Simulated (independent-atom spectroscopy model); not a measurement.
k-ratios are calculated against notional pure-element standards by Monte Carlo with 8000 tracks; absorption is included, secondary fluorescence is not, and H to Be give no line.

Task: At 10 keV and take-off angle 40° a compound of density 4.864 g/cm³ gives the k-ratios Ce Lα 0.575, Sc Kα 0.236, Si Kα 0.123. It holds only these elements. What is its simplest formula?

Result: The composition follows by iterating the matrix correction: CeScSi, with mass fractions Ce 65.7 %, Sc 21.1 %, Si 13.2 %. The matrix corrections, mass fraction over k-ratio, are Ce 1.14, Sc 0.89, Si 1.07; the escaping fractions of the generated X-rays are Ce 0.97, Sc 0.96, Si 0.71.

Run: 0.60 s of CPU time on 1 thread of Intel(R) Xeon(R) Processor @ 2.60GHz (shared host), peak memory 0.87 GiB. The time includes the standards where they had not yet been cached.
